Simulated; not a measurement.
**KCl: a relaxation**

Aim: relax the cell and atoms of KCl.

Method: DFT PBEsol, scalar-relativistic, plane waves, PAW.

**1. The structure to begin with**

It takes space group Fm-3m (No. 225, cubic). The conventional cell has a = 6.312 Å, b = 6.312 Å, c = 6.312 Å, α = 90.00°, β = 90.00°, γ = 90.00°. K (site symmetry m-3m) has 6 Cl at 3.16 Å as nearest neighbours. Cl (site symmetry m-3m) is surrounded by 6 K at 3.16 Å.

As a file:

```
CELL_PARAMETERS angstrom
0.00000 3.15610 3.15610
3.15610 0.00000 3.15610
3.15610 3.15610 0.00000
ATOMIC_POSITIONS crystal
K 0.00000 0.00000 0.00000
Cl 0.50000 0.50000 0.50000
```

Source of the structure: the Crystallography Open Database.

(A quick probe on a coarse mesh, which set the mesh and smearing, is not shown.)

**3. Relaxing cell and atoms**

Input file input.yaml:

```yaml
crystal:
  lattice:
    - [0.0, 3.1561, 3.1561]
    - [3.1561, 0.0, 3.1561]
    - [3.1561, 3.1561, 0.0]
  atoms:
    - { symbol: K, position: [0.0, 0.0, 0.0] }
    - { symbol: Cl, position: [0.5, 0.5, 0.5] }
basis:
  ecutwfc: 420
kpoints:
  mp_grid: { grid: [6, 6, 6] }
hamiltonian:
  xc: pbesol
scf:
  occupations: { method: gaussian, width: 0.02 }
output:
  forces: true
  stress: true
  eigenvalues: true
  write_density: true
  write_potential: true
  elf: true
  volumetric_format: npy
relax:
  adjacent_minimum: "off"
  f_tol: 0.005
  max_steps: 80
  cell: { stress_tol: 0.05 }
```

Started as:

```
$ dft run input.yaml --threads 4 --pin off --max-ram 9216MiB --backend cpu --events-out ev --progress --plain --runs-dir out
```

What does the calculation give? Wanted: relaxed cell; volume; formation energy; gap on the mesh.

The runs gave:

| quantity | value |
| --- | --- |
| relaxed cell (conventional) | a = 6.241 Å, b = 6.241 Å, c = 6.241 Å, α = 90.00°, β = 90.00°, γ = 90.00° |
| space group (0.01 Å) | Fm-3m (No. 225) |
| volume | 30.39 Å³/atom |
| formation energy (elements from runs with the same settings, not shown) | -2.00 eV/atom |
| gap on the mesh | 5.11 eV |

What this shows: The relaxed volume is 3.3 % smaller than at the start. That is more than thermal expansion of the reported cell explains. Measured lattice constant a of KCl: 6.29294 Å (298.15 K; a printed reference work, data compilation). This calculation gives 6.241 Å (-0.8 %). That is the cell relaxed with PBEsol, without thermal expansion or zero-point motion.

These are semilocal Kohn-Sham gaps, which aren't the measured quantity. Such gaps usually fall short of the measured ones.

**Sources of the measured values.**

From a printed reference work, data compilation, for a bulk crystal of KCl at 298.15 K: lattice constant a 6.29294 Å.

Wall times with 2 atoms in the input: PBEsol single point, 0.41 s; PBEsol cell relaxation, 1.4 s. They ran on 4 threads of Arm Neoverse V1. The times give a sense of scale, and aren't a controlled comparison. The hosts were shared, and the program was a development build.
